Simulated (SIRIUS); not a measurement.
## PtS under changes of volume

One of the cells (18.672 Å³/atom); the others are scaled copies at fixed shape and fractional positions:

```
Pt S
1.0
     3.49446    0.00000    0.00000
     0.00000    3.49446    0.00000
     0.00000    0.00000    6.11629
Pt S
2 2
Cartesian
  0.0000 1.7472 0.0000
  1.7472 0.0000 3.0581
  0.0000 0.0000 1.5291
  0.0000 0.0000 4.5872
```

The cell comes from a database or a generator and needn't be the stable form of this composition.

- Program: SIRIUS 7.12.0
- Functional: PBEsol
- Potentials or basis: PseudoDojo 0.4.1 PBEsol standard (scalar relativistic)
- Cutoff: 1152 eV
- Density cutoff: 4606 eV
- k mesh: 8 × 8 × 5
- Occupations: fermi-dirac, width 0.05 eV
- Spin: no spin polarisation

```csv
volume (Å³/atom),energy over the lowest point (meV/atom),pressure (GPa),gap on the mesh (eV)
17.552,?,?,?
17.925,3.76,3.4,0.61
18.298,0.00,-0.1,0.51
18.672,3.84,-3.2,0.42
19.045,14.40,-5.9,0.33
19.419,30.89,-8.2,0.25
19.792,52.61,-10.3,0.17
```

**Question.** What does the run at 17.552 Å³/atom give?

**Answer.** Energy over the lowest point 16.11 meV/atom; pressure 7.3 GPa; gap on the mesh 0.72 eV.

Worked out: A Birch-Murnaghan fit of order 3 (a polynomial in V^(-2/3)) to the other rows has its minimum at 18.29 Å³/atom with B0 = V·E''(V) = 160 GPa and B' = 5.0 at fixed shape and positions, which overstates the stiffness. It gives 16.09 meV/atom at 17.552 Å³/atom, against the run's 16.11, and -dE/dV = 7.3 GPa, against 7.3. A straight line through the other rows of the gap, of slope -4.43 eV per unit of ln V, extrapolates to 0.70 eV, against the run's 0.72.

Energies are extrapolated to zero smearing.

Caveats: spin-orbit coupling is left out, which moves the levels of the heavy elements; an odd mesh through Γ misses points on the zone boundary, where band edges often lie.

Cost: 7 timed runs behind this (PBEsol single point; inputs of 4 atoms) took 46 to 63 s of wall time each (median 54 s), on 4 threads of Intel Xeon 6975P-C (Granite Rapids). The hosts were shared, so the times are rough.
